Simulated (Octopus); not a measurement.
**TiAu: equation of state with PBEsol**

Crystal: TiAu.

```
CELL_PARAMETERS angstrom
3.25400 0.00000 0.00000
0.00000 3.25400 0.00000
0.00000 0.00000 3.25400
ATOMIC_POSITIONS crystal
Au 0.00000 0.00000 0.00000
Ti 0.50000 0.50000 0.50000
```

Measurements of this composition are mostly on another form, of space group No. 51.

| Quantity | Value |
| --- | --- |
| Program | Octopus 16.4 |
| Task | equation of state |
| Functional | PBEsol |
| Potentials or basis | pseudodojo_pbesol (PseudoDojo 0.4, PBEsol) |
| k mesh | 8 × 8 × 8 |
| Occupations | fermi-dirac, width 0.05 eV |
| Spin | no spin polarisation |
| Eigensolver | chebyshev_filter |
| Volume scales | [0.94, 0.96, 0.98, 1.0, 1.02, 1.04, 1.06] |
| k-point symmetries used | yes |
| ConvRelDens | 3e-07 |
| ExtraStates | 10 |
| DerivativesOrder | 8 |

```json
{
 "Equilibrium volume": "16.64 Å³/atom",
 "Bulk modulus": "161 GPa",
 "Pressure derivative of the bulk modulus": "4.6 (rough: it moves with the points fitted)"
}
```

Energy against volume, from the lowest point:
```csv
volume (Å³/atom),energy (meV/atom)
16.194,6.14
16.538,0.00
16.883,1.60
17.228,9.23
17.572,23.61
17.917,42.37
18.261,66.38
```

All runs of the series together: 27 min on 1 thread of Intel(R) Xeon(R) 6975P-C (Granite Rapids), with other jobs on the host.

Caveat: the number of grid points is fixed, so the spacing changes with the cell, which shifts volumes and moduli. Spin-orbit coupling is left out, which matters for the levels of Au.
